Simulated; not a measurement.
Structure: Ca2ZnN2 (started from an entry of an open crystallographic database), at its r2SCAN minimum. Ca is surrounded by 5 N at 2.39–2.53 Å; Zn is surrounded by 2 N at 1.82 Å; N is surrounded by 1 Zn at 1.82 Å and 5 Ca at 2.39–2.53 Å.

Space group I4/mmm (No. 139). a = 3.571 Å, b = 3.571 Å, c = 12.505 Å, α = 90.00°, β = 90.00°, γ = 90.00°
```json
{"atom": "Ca", "site": "4e", "symmetry": "4mm", "x": "0.0000", "y": "0.0000", "z": "0.3369"}
{"atom": "Zn", "site": "2a", "symmetry": "4/mmm", "x": "0.0000", "y": "0.0000", "z": "0.0000"}
{"atom": "N", "site": "4e", "symmetry": "4mm", "x": "0.0000", "y": "0.0000", "z": "0.1455"}
```

4 runs of the program on this cell differ in the functional (and in the settings that go with it). Levels are in eV from each run's valence top; v1 is the last filled band, c1 the first empty one.

Run A, mean stress +0.6 GPa (compression positive):

| point | v2 | v1 | c1 | c2 |
| --- | --- | --- | --- | --- |
| Γ | -0.14 | -0.14 | 2.52 | 4.37 |
| X | -1.47 | -0.99 | 2.84 | 4.93 |
| P | -1.24 | -1.24 | 3.52 | 3.52 |
| N | -1.62 | -1.04 | 2.36 | 5.66 |

Run B, mean stress +0.7 GPa (compression positive):

| point | v2 | v1 | c1 | c2 |
| --- | --- | --- | --- | --- |
| Γ | -0.14 | -0.14 | 1.83 | 3.65 |
| X | -1.44 | -0.98 | 2.14 | 4.20 |
| P | -1.22 | -1.22 | 2.80 | 2.80 |
| N | -1.59 | -1.02 | 1.65 | 4.93 |

Run C, mean stress 0.0 GPa (compression positive):

| point | v2 | v1 | c1 | c2 |
| --- | --- | --- | --- | --- |
| Γ | -0.11 | -0.11 | 1.25 | 2.84 |
| X | -1.26 | -0.86 | 1.43 | 3.43 |
| P | -1.08 | -1.08 | 2.07 | 2.07 |
| N | -1.55 | -0.96 | 1.01 | 4.08 |

Run D, mean stress -5.2 GPa (compression positive):

| point | v2 | v1 | c1 | c2 |
| --- | --- | --- | --- | --- |
| Γ | -0.11 | -0.11 | 0.91 | 2.25 |
| X | -1.26 | -0.85 | 1.03 | 2.97 |
| P | -1.08 | -1.08 | 1.67 | 1.67 |
| N | -1.54 | -0.97 | 0.71 | 3.68 |

Q: Match the runs to LDA, r2SCAN, HSE06, PBE0.

A: A is PBE0, B is HSE06, C is r2SCAN, D is LDA. In order of the gap: LDA 0.71, r2SCAN 1.01, HSE06 1.65, PBE0 2.35 eV. The stress vanishes for r2SCAN, which relaxed the cell.

(Simulation; spin polarisation is off.)

The stress of a hybrid is loosely converged in these runs.

Wall time of the runs with 5 atoms in the input: LDA single point, 8.5 s on 2 threads; PBE band structure, 9.3 s on 2 threads; r2SCAN single point, 20 s on 2 threads; PBE relaxation, 31 s on 2 threads; r2SCAN relaxation, 66 s on 2 threads; PBE0 single point, 77 s on one NVIDIA H100 GPU, with 2 threads; HSE06 single point, 2.1 min on one NVIDIA H100 GPU, with 2 threads. They ran on 2 threads of AMD EPYC 7R13 (Zen 3), plus one NVIDIA H100 GPU for 2 of the runs. This isn't a like-for-like benchmark. The hosts were shared, so the times are rough. The program was a development build.
